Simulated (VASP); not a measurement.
Crystal: MgBr2.

```xyz
3
Lattice="3.8100 0.0000 0.0000 -1.9050 3.2996 0.0000 0.0000 0.0000 6.2600" Properties=species:S:1:pos:R:3 pbc="T T T"
Br    1.9050    1.0999    4.6950
Br    0.0000    2.1997    1.5650
Mg    0.0000    0.0000    0.0000
```

- Program: VASP 6.6.1
- Task: single point
- Functional: PBEsol
- Potentials or basis: VASP PAW PBE potentials, release 64 (Br, Mg)
- Cutoff: 900 eV
- k mesh: 12 × 12 × 6
- Occupations: gaussian, width 0.02 eV
- Spin: no spin polarisation

On this cell: pressure -1.0 GPa; largest force 0.411 eV/Å; band gap on the k mesh 4.11 eV, direct.

The same run follows on a disturbed copy (grid = ENCUT=900 k=12x12x6 ISMEAR=0 SIGMA=0.02 PREC=Accurate EDIFF=1e-08 LREAL=False ADDGRID=False LASPH=True; atoms moved at random, drawn with an rms of 0.1 Å):

```
Br Mg
1.0
     3.81000    0.00000    0.00000
    -1.90500    3.29956    0.00000
     0.00000    0.00000    6.26000
Br Mg
2 1
Direct
  0.68951 0.35413 0.74862
  0.33640 0.67020 0.25764
  0.99810 0.00352 0.00971
```

Task: What changes?

Result: The energy moves by +12.6 meV/atom; pressure -1.5 GPa; largest force 0.697 eV/Å; band gap on the k mesh 3.95 eV, direct.

Forces in eV/Å, atoms in the order of the input:
```
Br  -0.067 -0.077  0.690
Br  -0.010  0.020 -0.439
Mg   0.077  0.057 -0.251
```

Stress tensor (GPa, compression positive):
```
-0.95  0.05  0.14
 0.05 -1.02  0.25
 0.14  0.25 -2.42
```

Caveats: the PAW data sets were made with another functional, which shifts forces and pressure a little; the cell's inner coordinates are idealised or old, which leaves forces on the atoms; this functional lacks dispersion, which binds the layers, so the pressure and a relaxed spacing across them are unreliable (some runs).

A k mesh can miss the band edges.

Of two timed runs behind this (PBEsol single point; inputs of 3 atoms), the shorter took 1.8 min of wall time and the longer 7.5 min, on one MPI rank of Intel Xeon 6975P-C (Granite Rapids). Launch command: `mpirun -np 1 vasp_std > vasp.out`. The hosts were shared with other jobs, which can slow a run.
